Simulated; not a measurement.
**RbLa₂TaTi₂O₁₀ — quadrupolar parameters**

The cell is a Materials Project structure (computed, not necessarily an observed phase), taken as it stands.

Space group Cm (No. 8); a = 5.4809, b = 5.4868, c = 15.4924 Å, β = 90.55°.

```
site  Wyckoff  site symmetry       x       y       z
  Rb       2a              m  0.5000  0.0000  0.5075
 La2       2a              m  0.5068  0.0000  0.8425
 La3       2a              m  0.5006  0.0000  0.1306
 Ti4       2a              m  0.9847  0.0000  0.9980
 Ti5       2a              m  0.0003  0.0000  0.7093
  Ta       2a              m  0.9997  0.0000  0.2843
  O7       2a              m  0.9898  0.0000  0.8776
  O8       2a              m  0.9881  0.0000  0.1316
  O9       4b              1  0.2498  0.7505  0.7468
 O11       4b              1  0.7473  0.2496  0.2539
 O13       2a              m  0.9990  0.0000  0.5998
 O14       2a              m  0.0019  0.0000  0.4003
 O15       4b              1  0.7110  0.2374  0.0085
```

One atom of each set is listed; the run and its k-mesh use a cell of 16 atoms with edges of 3.88, 3.88, 15.49 Å.

The numbers come from a DFT calculation (r2SCAN, plane waves and PAW, scalar-relativistic, 500 eV cutoff, Γ-centred 6×6×2 k-points, Fermi–Dirac smearing 0.02 eV).

C_Q = eQV_zz/h, which is 24.18 MHz for Q = 1 b and V_zz = 10²¹ V/m²; η = (V_xx − V_yy)/V_zz.

Rb-87: I = 3/2, Q = 133.5 mb; La-139: I = 7/2, Q = 206.0 mb; ⁴⁹Ti: I = 7/2, Q = 247.0 mb; Ta-181: I = 7/2, Q = 3170 mb; O-17: I = 5/2, Q = -25.58 mb. Nuclear quadrupole moments: year-2017 set (Pyykkö).

Problem. What field gradients does the calculation give at each kind of site?

Solution. 

```csv
site,atoms,first shell,V_zz (10²¹ V/m²),η,C_Q (MHz)
Rb,1,8 O at 3.07–3.23 Å,1.82,0.05,5.89
La2,1,4 O at 2.43–2.45 Å; also 6 O at 2.70–3.08 Å,6.96,0.20,34.7
La3,1,12 O at 2.58–2.85 Å,5.54,0.76,27.6
Ti4,1,6 O at 1.87–2.07 Å,-1.35,0.73,-8.08
Ti5,1,5 O at 1.70–2.03 Å,-2.29,0.02,-13.7
Ta,1,5 O at 1.80–2.00 Å,-2.32,0.15,-177
O7,1,"1 Ti at 1.87 Å; also 1 Ti at 2.61 Å, 4 La at 2.70–2.89 Å",-1.75,0.10,1.08
O8,1,"1 Ti at 2.07 Å, 1 Ta at 2.37 Å; also 4 La at 2.67–2.81 Å",0.51,0.18,-0.313
O9,2,"2 Ti at 2.02–2.03 Å, 2 La at 2.43–2.45 Å",2.35,0.45,-1.45
O11,2,"2 Ta at 1.99–2.00 Å, angle 153°; also 2 La at 2.70–2.74 Å",2.68,0.71,-1.66
O13,1,1 Ti at 1.70 Å; also 4 Rb at 3.07–3.11 Å,-1.96,0.00,1.21
O14,1,1 Ta at 1.80 Å; also 4 Rb at 3.18–3.23 Å,-4.04,0.00,2.50
O15,2,"2 Ti at 1.91–1.99 Å, angle 167°; also 3 La at 2.58–3.08 Å",0.97,0.60,-0.599
```

At Ti5 and Ta V_zz points along its shortest bond, to O (within 7°) in each case. At O7 and O13 V_zz points along its bond to Ti (within 7°) in each case. At O11 V_zz runs parallel to the line that joins its two neighbours (within 2°).

At this cell the principal stresses reach 5 GPa in size with r2SCAN, which can matter for small gradients. The largest force is 1.1 eV/Å, so the atoms aren't at the calculated equilibrium and relaxing them would move these values. Without spin–orbit coupling the gradients at and beside Ta can be off by some per cent, at some sites by more. With these PAW files V_zz is typically within 2 to 3 % of all-electron values, but misses above 10 % occur on Ta.

The run took 97 s of wall time (97 s of CPU time) and 1.2 GiB at its peak, on 1 thread of Intel Xeon Platinum 8488C (Sapphire Rapids) (x86_64; 2 cores open to the job, memory cap 2.5 GiB, no GPU), a shared host with a load of 1.3 a core.
